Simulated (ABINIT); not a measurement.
Runs of ABINIT 10.8.3 (patched build) on LuAs. Symmetry: Fm-3m, No. 225, cubic system. The conventional cell has a = 5.676 Å, b = 5.676 Å, c = 5.676 Å, α = 90.00°, β = 90.00°, γ = 90.00°. Lu (site symmetry m-3m) has 6 As at 2.84 Å as nearest neighbours. As (site symmetry m-3m) has 6 Lu at 2.84 Å as nearest neighbours. The cell is a database's computed one.

| task | level | potentials or basis | k mesh | cutoff (eV) | fine-grid cutoff | mesh quality | gap on the mesh (eV) | pressure (GPa) |
| --- | --- | --- | --- | --- | --- | --- | --- | --- |
| band structure | LDA-PZ | JTH PAW LDA v2.0 | 8 × 8 × 8 | 626 | 1224.51 eV | not flagged | none | -5.7 |
| single point | LDA | JTH PAW LDA v2.0 | 5 × 5 × 5 | 626 | 1224.51 eV | coarse | none | -5.7 |
| single point | r2SCAN | JTH PAW PBE v2.0 | 6 × 6 × 6 | 762 | 1360.57 eV | not flagged | none | (a) |
| band structure | PW91 | JTH PAW PBE v2.0 | 8 × 8 × 8 | 626 | 1224.51 eV | not flagged | none | 0.5 |
| band structure | AM05 | JTH PAW PBE v2.0 | 8 × 8 × 8 | 626 | 1224.51 eV | not flagged | none | -3.0 |
| band structure | LDA | JTH PAW LDA v2.0 sp | 8 × 8 × 8 | 626 | 1224.51 eV | not flagged | none | -5.6 |
| single point | LDA | JTH PAW LDA v2.0 | 6 × 6 × 6 | 626 | 1224.51 eV | not flagged | none | -5.6 |
| band structure | BP86 | JTH PAW PBE v2.0 | 8 × 8 × 8 | 626 | 1224.51 eV | not flagged | none | 1.0 |
| single point | PBEsol | JTH PAW PBE v2.0 | 10 × 10 × 10 | 626 | 1224.51 eV | not flagged | none | -3.0 |
| single point | PBEsol | JTH PAW PBE v2.0 | 3 × 3 × 3 | 626 | 1224.51 eV | coarse | none | (b) |
| band structure | WC | JTH PAW PBE v2.0 | 8 × 8 × 8 | 626 | 1224.51 eV | not flagged | none | -2.7 |
| band structure | PBE | JTH PAW PBE v2.0 sp | 8 × 8 × 8 | 626 | 1224.51 eV | not flagged | none | 0.8 |

Alike in all rows: no spin polarisation; cell as given; smearing fermi-dirac 0.05 eV.

**Question.** Estimate the missing entries.

**Answer.** (a) 0.3; (b) -2.8.

Caveats: some runs use coarse meshes; spin-orbit coupling is left out, which moves the levels of the heavy elements (some runs); the PAW data sets were made with another functional, which shifts forces and pressure a little (some runs); this set keeps more shells in the core, which shifts pressures and gaps (some runs).

A k mesh can miss the band edges, and the runs leave out spin-orbit coupling on As, Lu.

A gap of «none» marks a metal or a gap under the smearing width.

The runs don't all hold the same shells in valence.

Cost: 12 timed runs behind this (inputs of 2 atoms) needed 32 s to 5.8 min of wall time each (median 4.1 min), on one thread of Arm Neoverse V1. Among them: LDA single point (2 runs), 34 to 46 s each; LDA band structure, 3 min; r2SCAN single point, 4.5 min; PW91 band structure, 4.6 min; WC band structure, 5.4 min; AM05 band structure, 5.8 min. Launch command: `abinit run.abi > log 2>&1`. This isn't a like-for-like benchmark. The hosts were shared with other jobs, which can slow a run.
